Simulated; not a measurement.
# Li2Si2O5: a single-point run

Aim: the field gradients at the nuclei of Li2Si2O5, from a sound single-point run.

Method: DFT, PBE, plane-wave PAW, default files, scalar-relativistic.

## 1. The system as given

The structure is orthorhombic, space group Ccc2 (No. 37). Conventional cell: a = 5.791 Å, b = 14.614 Å, c = 4.769 Å, α = 90.00°, β = 90.00°, γ = 90.00°. Around Li (site symmetry 1) lie 4 O at 1.92 to 2.04 Å. Si (site symmetry 1) has 4 O at 1.58 to 1.65 Å as nearest neighbours. O (site symmetry 1) is surrounded by 1 Si at 1.58 Å and 3 Li at 1.92 to 1.94 Å. Around O (site symmetry 2) lie 2 Si at 1.62 Å. O (site symmetry 1) has 2 Si at 1.65 Å and 1 Li at 2.04 Å as nearest neighbours.

Coordinates:

```
CELL_PARAMETERS angstrom
2.89538 -7.30680 0.00000
2.89538 7.30680 0.00000
0.00000 0.00000 4.76948
ATOMIC_POSITIONS crystal
Li 0.79150 0.90585 0.40547
Li 0.90585 0.79150 0.90547
Li 0.09415 0.20850 0.90547
Li 0.20850 0.09415 0.40547
Si 0.50812 0.80326 0.90542
Si 0.49188 0.19674 0.90542
Si 0.19674 0.49188 0.40542
Si 0.80326 0.50812 0.40542
O 0.09733 0.23913 0.50202
O 0.23913 0.09733 0.00202
O 0.00000 0.50000 0.46364
O 0.90267 0.76087 0.50202
O 0.50000 0.00000 0.96364
O 0.73209 0.45730 0.06894
O 0.45730 0.73209 0.56894
O 0.54270 0.26791 0.56894
O 0.26791 0.54270 0.06894
O 0.76087 0.90267 0.00202
```

## 2. The calculation

File input.yaml:

```yaml
crystal:
  lattice:
    - [2.8953785179, -7.3067975605, 0.0]
    - [2.8953785179, 7.3067975605, 0.0]
    - [0.0, 0.0, 4.7694785769]
  atoms:
    - { symbol: Li, position: [0.79150227, 0.90585312, 0.40546761] }
    - { symbol: Li, position: [0.90585312, 0.79150227, 0.90546761] }
    - { symbol: Li, position: [0.09414688, 0.20849773, 0.90546761] }
    - { symbol: Li, position: [0.20849773, 0.09414688, 0.40546761] }
    - { symbol: Si, position: [0.50811691, 0.8032582, 0.90541859] }
    - { symbol: Si, position: [0.49188309, 0.1967418, 0.90541859] }
    - { symbol: Si, position: [0.1967418, 0.49188309, 0.40541859] }
    - { symbol: Si, position: [0.8032582, 0.50811691, 0.40541859] }
    - { symbol: O, position: [0.09732964, 0.23913393, 0.50201613] }
    - { symbol: O, position: [0.23913393, 0.09732964, 0.00201613] }
    - { symbol: O, position: [0.0, 0.5, 0.46364252] }
    - { symbol: O, position: [0.90267036, 0.76086607, 0.50201613] }
    - { symbol: O, position: [0.5, 0.0, 0.96364252] }
    - { symbol: O, position: [0.73209257, 0.45730299, 0.06894375] }
    - { symbol: O, position: [0.45730299, 0.73209257, 0.56894375] }
    - { symbol: O, position: [0.54269701, 0.26790743, 0.56894375] }
    - { symbol: O, position: [0.26790743, 0.54269701, 0.06894375] }
    - { symbol: O, position: [0.76086607, 0.90267036, 0.00201613] }
kpoints:
  mp_grid: { grid: [1, 1, 1] }
scf:
  occupations: { method: fermi_dirac, width: 0.02 }
  max_iter: 80
hamiltonian:
  xc: pbe
  pseudopotentials: { kind: paw }
output:
  forces: true
  stress: true
  populations: true
  efg:
    quadrupole_moments_barn: { Li: -0.0401, O: -0.02558 }
    contact_densities: true
```

Started as:

```console
$ dft run input.yaml --threads 1 --pin off --max-ram 2560MiB --backend cpu --events-out ev --progress --plain --runs-dir out
```

Q: Will this input give a usable result? If not, why, and what should change?

The program finished normally. Convergence says nothing about whether the input makes sense.

In the input, kpoints.mp_grid.grid is [1, 1, 1]. One k-point can't sample the Brillouin zone of so small a cell.

To check: set kpoints.mp_grid.grid to [5, 5, 5].

Cost: of two timed runs behind this (inputs of 18 atoms), the shorter took 3.5 s of wall time and the longer 55 s, on one thread of Arm Neoverse V1. The hosts were shared, so the times are rough. The program was a development build.
